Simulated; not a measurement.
## CuAu: the effect of functional

CuAu:

```
Au Cu
1.0
     1.46205    0.84411    4.31218
    -1.46205    0.84411    4.31218
     0.00000   -1.68823    4.31218
Au Cu
1 1
Cartesian
  0.0000 0.0000 0.0000
  0.0000 0.0000 6.4683
```

The cell comes from a database or a generator and needn't be the stable form of this composition.

The cell isn't the ideal one: volume scaled by 1.04.

Alike in all runs:

* Program: an electronic-structure code
* Task: single point
* Potentials or basis: all-electron LAPW, scalar-relativistic
* Cutoff: 265 eV (chosen from the basis error)
* Basis error allowed: 0.001 eV/atom
* k mesh: 11 × 11 × 11
* Occupations: fermi-dirac, width 0.05 eV
* Spin: no spin polarisation

| functional | pressure (GPa) |
| --- | --- |
| LDA | -16.6 |
| PBEsol | ? |
| r2SCAN | -9.1 |

What does the run with functional PBEsol give?

Pressure -12.3 GPa.

Time and hardware: 3 timed runs behind this (inputs of 2 atoms) needed 57 to 78 s of wall time each, on one thread of Intel Xeon at 2.7 GHz. The hosts were shared with other jobs. The program was a development build.
